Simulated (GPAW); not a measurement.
**In2Au: single point with PBE**

The system is In2Au.

```
Au In
1.0
     0.00000    3.25100    3.25100
     3.25100    0.00000    3.25100
     3.25100    3.25100    0.00000
Au In
1 2
Direct
  0.00000 0.00000 0.00000
  0.75000 0.75000 0.75000
  0.25000 0.25000 0.25000
```

```
Program             : GPAW 26.7.0
Task                : single point
Functional          : PBE
Potentials or basis : GPAW PAW data sets (gpaw-data 1.2.1)
Cutoff              : 600 eV
Basis               : pw
k mesh              : 7 × 7 × 7
Occupations         : gaussian, width 0.021 eV
Spin                : no spin polarisation
Maxiter             : 150
```

- Pressure: 5.2 GPa
- Band gap on the k mesh: none (metal or under the smearing width)

Levels at points of the mesh, in eV from the Fermi level:
```
           k point  band 15  band 16  band 17  band 18  band 19  band 20  band 21  band 22
(0.00, 0.00, 0.00)    -4.88    -4.88     0.33     3.02     3.02     3.02     3.70     3.70
```

It took 33 s on 1 thread of Arm Neoverse V1 (shared host), peak memory 0.21 GiB.

Caveat: with these Cu and Au data sets, volumes or pressures lay over 1.5 % or 2 GPa off other programs in two to four cells of ten. Spin-orbit coupling is left out, which matters for the levels of Au.
